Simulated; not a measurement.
Write the native input for the program that does the following.

```yaml
Task: single point
Functional: PBEsol
Potentials_or_basis: built-in PAW
Cutoff: "420 eV (not typed: the program's choice for these potentials)"
k_mesh: 7 × 7 × 7
Occupations: fermi-dirac, width 0.05 eV
Spin: no spin polarisation
```

Ti3Sn:

```
Sn Ti
1.0
     4.15693    0.00000    0.00000
     0.00000    4.15693    0.00000
     0.00000    0.00000    4.15693
Sn Ti
1 3
Cartesian
  -0.0113 -0.0067 -0.0508
  0.0218 2.0751 2.0980
  2.1145 0.0073 2.0657
  2.0834 2.1176 -0.0243
```

The cell comes from a database or a generator and needn't be the stable form of this composition.

The cell isn't the ideal one: atoms moved at random, drawn with an rms of 0.05 Å.

The input as run:

input.yaml

```yaml
crystal:
  lattice:
    - [4.15692889, 0.0, 0.0]
    - [0.0, 4.15692889, 0.0]
    - [0.0, 0.0, 4.15692889]
  atoms:
    - { symbol: Sn, position: [-0.002712, -0.001615, -0.012211] }
    - { symbol: Ti, position: [0.005248, 0.499181, 0.504693] }
    - { symbol: Ti, position: [0.50867, 0.001754, 0.496923] }
    - { symbol: Ti, position: [0.501183, 0.509412, -0.005841] }
hamiltonian:
  xc: pbesol
  pseudopotentials: { kind: paw }
kpoints:
  mp_grid: { grid: [7, 7, 7] }
scf:
  occupations: { method: fermi_dirac, width: 0.05 }
output:
  forces: true
  stress: true
  eigenvalues: true
```

Potentials or basis: built-in PAW.

Run with:

```sh
$ dft run input.yaml --threads 2 --pin off --max-ram 5632MiB --backend cpu --events-out ev --progress --plain --runs-dir out
```

It gave:

```yaml
Pressure: -3.5 GPa
Largest_force: 0.551 eV/Å
Band_gap_on_the_k_mesh: none (metal or under the smearing width)
```

Caveat: the PAW data sets come from PBE, with cores solved anew for the run's functional, which leaves a small shift of forces and pressure.

Run time: 17 s on 2 threads of Arm Neoverse V1, on a shared host, peak memory 0.53 GiB.
